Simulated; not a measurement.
CdSe: the effect of functional

The system is CdSe.

```xyz
2
Lattice="0.0000 2.8351 2.8351 2.8351 0.0000 2.8351 2.8351 2.8351 0.0000" Properties=species:S:1:pos:R:3 pbc="T T T"
Cd    0.0000    0.0000    0.0000
Se    2.8351    2.8351    2.8351
```

Measurements of this composition are mostly on another form, of space group No. 186.

The cell isn't the ideal one: volume scaled by 0.96.

Alike in all runs:

- Program: an electronic-structure code
- Task: single point
- Potentials or basis: all-electron LAPW, scalar-relativistic
- Cutoff: 226 eV (chosen from the basis error)
- Basis error allowed: 0.001 eV/atom
- k mesh: 8 × 8 × 8
- Occupations: fermi-dirac, width 0.05 eV
- Spin: no spin polarisation

```csv
functional,pressure (GPa)
LDA,-3.8
PBEsol,-1.5
r2SCAN,?
```

What does the run with functional r2SCAN give?

Pressure 0.6 GPa.

Time and hardware: 3 timed runs behind this (inputs of 2 atoms) took 8.2 to 11 s of wall time each, on one thread of Arm Neoverse V1. The hosts were shared with other jobs. The program was a development build.
